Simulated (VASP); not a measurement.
# PbF₂: 2 changes to a working input (band structure)

PbF₂, Fm-3m (no. 225), 3 atoms in the cell. PBE; PAW potentials Pb_d, F (PBE set).

This input works:

INCAR.step1:
```
GGA = PE
ISMEAR = 0
SIGMA = 0.03
LWAVE = F
LCHARG = T
NBANDS = 27
PREC = Accurate
LASPH = T
LREAL = F
ALGO = Normal
EDIFF = 1E-6
NELM = 120
GGA_COMPAT = F
ENCUT = 460
EFERMI = MIDGAP
```

INCAR.step2, as INCAR.step1 but for:
```
- LCHARG = T
+ LCHARG = F
+ ICHARG = 11
```

KPOINTS.step1:
```
Automatic mesh
0
Gamma
  5 5 5
  0 0 0
```

KPOINTS.step2:
```
path GXWKGLUWLK,UX
12
line-mode
reciprocal
 0.0000000000  0.0000000000  0.0000000000  G
 0.5000000000  0.0000000000  0.5000000000  X

 0.5000000000  0.0000000000  0.5000000000  X
 0.5000000000  0.2500000000  0.7500000000  W

 0.5000000000  0.2500000000  0.7500000000  W
 0.3750000000  0.3750000000  0.7500000000  K

 0.3750000000  0.3750000000  0.7500000000  K
 0.0000000000  0.0000000000  0.0000000000  G

 0.0000000000  0.0000000000  0.0000000000  G
 0.5000000000  0.5000000000  0.5000000000  L

 0.5000000000  0.5000000000  0.5000000000  L
 0.6250000000  0.2500000000  0.6250000000  U

 0.6250000000  0.2500000000  0.6250000000  U
 0.5000000000  0.2500000000  0.7500000000  W

 0.5000000000  0.2500000000  0.7500000000  W
 0.5000000000  0.5000000000  0.5000000000  L

 0.5000000000  0.5000000000  0.5000000000  L
 0.3750000000  0.3750000000  0.7500000000  K

 0.6250000000  0.2500000000  0.6250000000  U
 0.5000000000  0.0000000000  0.5000000000  X
```

POSCAR:
```
PbF2
1.0
    0.0000000000      2.9636600000      2.9636600000
    2.9636600000      0.0000000000      2.9636600000
    2.9636600000      2.9636600000      0.0000000000
Pb F
1 2
Direct
    0.0000000000      0.0000000000      0.0000000000
    0.7500000000      0.7500000000      0.7500000000
    0.2500000000      0.2500000000      0.2500000000
```

Commands (each step's output is kept before the next begins):
```
cat potpaw_PBE.64/Pb_d/POTCAR potpaw_PBE.64/F/POTCAR > POTCAR
cp INCAR.step1 INCAR
cp KPOINTS.step1 KPOINTS
mpirun -np 1 vasp_std > vasp.out
cp INCAR.step2 INCAR
cp KPOINTS.step2 KPOINTS
mpirun -np 1 vasp_std > vasp.out
```

Change A:

```
(step 2)
- ISMEAR = 0
+ ISMEAR = -5
```

Change B:

```
(all steps)
- ISMEAR = 0
- SIGMA = 0.03
+ ISMEAR = 1
+ SIGMA = 1.0
```

How does each of the changed runs end?

## Answer

- A: The run ends normally, and stays near the working input's results: band energies at the path's corners within 0.02 eV; smallest gap over path and mesh within 0.01 eV.
- B: The run ends normally, and stays near the working input's results: band energies at the path's corners within 0.02 eV; smallest gap over path and mesh within 0.01 eV.

Wall times with 3 atoms in the input: PBE band structure (3 runs), 86 to 88 s each; PBE relaxation, 38 min. They ran on one MPI rank of AMD EPYC 9R45 (Zen 5). This isn't a like-for-like benchmark. The hosts were shared with other jobs.
